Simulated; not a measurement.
**InSb: what symmetry allows forces and stress to be**

```
In Sb
1.0
    -2.94474    2.94474    1.63638
     2.94474   -2.94474    1.63638
     2.94474    2.94474   -1.63638
In Sb
1 1
Direct
  0.25000 0.75764 0.50764
  0.00000 0.00000 0.00000
```

Method: DFT PBE, scalar-relativistic, plane waves, PAW.

Settings: cutoff 420 eV, Γ-centred mesh 12×12×12 on the computed 2-atom cell, Gaussian smearing of 0.10 eV; no spin polarisation.

This distorted cell has space group Cm, with 2 operations.

Without a calculation: in which directions can each atom feel a force?

A force must be left unchanged by every operation that keeps its atom in place, so it lies in the space that those operations leave fixed. Atoms that the group maps onto each other feel forces of one size.
```json
{"atom": "In1", "site symmetry": "m", "operations at the site": "2", "equivalent to atom": "1", "allowed force (Cartesian)": "in the plane normal to (0.00, 1.00, 0.00)"}
{"atom": "Sb2", "site symmetry": "m", "operations at the site": "2", "equivalent to atom": "2", "allowed force (Cartesian)": "in the plane normal to (0.00, 1.00, 0.00)"}
```

That leaves 4 independent force components of 6, tied by 2 conditions that the forces sum to zero, so 2 remain. A relaxation in this cell that keeps the symmetry moves the atoms in these directions alone.

And the stress tensor?

It must be invariant under the point group, which leaves 4 independent components: yz, xy vanish.

Do the computed values obey this?

Yes. Forces (eV/Å):
```
In1 -0.133  0.000  0.005
Sb2  0.133  0.000 -0.005
```

Stress (GPa, compression positive, xx yy zz yz xz xy): 0.62 0.48 -0.93 0.00 -0.25 0.00. The program imposes the same operations on density, forces and stress, so this confirms the analysis and is no independent test of the calculation.

This form isn't the usual stable structure of the compound.

Timing: the PBE single point behind this (2 atoms in its input) took 95 s on one thread (processor not recorded). The command was `dft run input.yaml --threads 1 --pin off --max-ram 1331MiB --backend cpu --events-out ev --progress --plain --runs-dir out`. The program was a development build.
